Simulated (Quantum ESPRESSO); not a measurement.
**SiC (Moissanite 3C) in Quantum ESPRESSO: the effect of functional**

Crystal: SiC (Moissanite 3C).

```
Si C
1.0
     0.00000    2.17900    2.17900
     2.17900    0.00000    2.17900
     2.17900    2.17900    0.00000
Si C
1 1
Direct
  0.00000 0.00000 0.00000
  0.75000 0.75000 0.75000
```

Alike in all runs:

| Property | Result |
| --- | --- |
| Program | Quantum ESPRESSO 7.5 |
| Task | phonons |
| Cutoff | 612 eV |
| Density cutoff | 4898 eV |
| k mesh | 6 × 6 × 6, shifted |
| Occupations | fermi-dirac, width 0.05 eV |
| Spin | no spin polarisation |

Each run relaxes the cell or the atoms first.

```csv
functional,potentials or basis,relaxed volume (Å³/atom),dielectric constant (mean),highest phonon frequency (cm⁻¹)
LDA,GBRV 1.5 LDA,10.14,6.92,798
PBE,GBRV 1.5 PBE,10.49,6.99,776
revPBE,GBRV 1.5 PBE,10.53,6.96,773
BLYP,GBRV 1.5 PBE,?,?,?
WC,GBRV 1.5 PBE,10.39,7.07,785
vdW-DF-cx,GBRV 1.5 PBE,10.41,7.02,785
```

**Question.** What does the run with functional BLYP give?

**Answer.** Relaxed volume 10.78 Å³/atom; dielectric constant 6.80 mean; highest phonon frequency 756 cm⁻¹.

Caveats: the potentials were made for another functional, which shifts forces and pressure (some runs); before the sum rule the acoustic modes lie tens of cm⁻¹ from zero, a sign that the density grid also shifts the optical modes (some runs).

Wall times: WC phonon run, 53 s; LDA phonon run, 54 s; PBE phonon run, 55 s; revPBE phonon run, 58 s; BLYP phonon run, 59 s; vdW-DF-cx phonon run, 4.8 min. They ran on one thread of Arm Neoverse V2. This isn't a like-for-like benchmark. The hosts were shared with other jobs.
